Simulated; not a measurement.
Li₆WO₆: do the settings matter for the field gradients?

Cell: a computed structure from the Materials Project (it need not be an observed phase), atoms as given.

Space group R-3:H (No. 148); a = 5.6775, c = 13.5450 Å, γ = 120.00°.

| site | Wyckoff | site symmetry | x | y | z |
| --- | --- | --- | --- | --- | --- |
| Li | 18f | 1 | 0.3541 | 0.0722 | 0.5611 |
| W | 3a | -3. | 0.0000 | 0.0000 | 0.0000 |
| O | 18f | 1 | 0.3806 | 0.0645 | 0.4157 |

One atom of each set is listed; the run and its k-mesh use a cell of 13 atoms with edges of 5.58, 5.58, 5.58 Å.

Reference run. Method: Kohn–Sham DFT, PBE, plane waves and PAW (field gradients read without the response of the frozen cores, which leaves them typically 4 to 6 % off), scalar-relativistic, 420 eV cutoff, Γ-centred 5×5×5 k-points, Fermi–Dirac smearing 0.02 eV.

Task: The input is changed as follows: `basis.xc_grid`: not typed → 3; `kpoints.mp_grid.grid`: [5, 5, 5] → [2, 2, 2]; `scf.n_extra_bands`: not typed → 1. What happens to V_zz (10²¹ V/m²) and η?

Result: 

```
site  V_zz reference  η reference  V_zz changed  η changed
  Li           -0.19         0.55         -0.19       0.55
   W            0.64         0.00          0.92       0.00
   O           -1.19         0.55         -1.23       0.49
```

The largest change of V_zz is on W, from 0.64 to 0.92. In per cent, |V_zz| changes by +45 on W, +3 on O (all sites that start above 0.5). SCF iterations: 6 and 7. In the changed run the k-mesh is coarser than the standard one, so its values aren't converged ones.

On the reference run: Without spin–orbit coupling the gradients at and beside W can be off by some per cent, at some sites by more.

Of two timed runs behind this (inputs of 13 atoms), the shorter needed 1.6 s of wall time and the longer 6.6 s, on one thread of Intel Xeon Platinum 8488C (Sapphire Rapids). Launch command: `dft run input.yaml --threads 1 --pin off --max-ram 3072MiB --backend cpu --events-out ev --progress --plain --runs-dir out`. The hosts were shared, and the program was a development build.
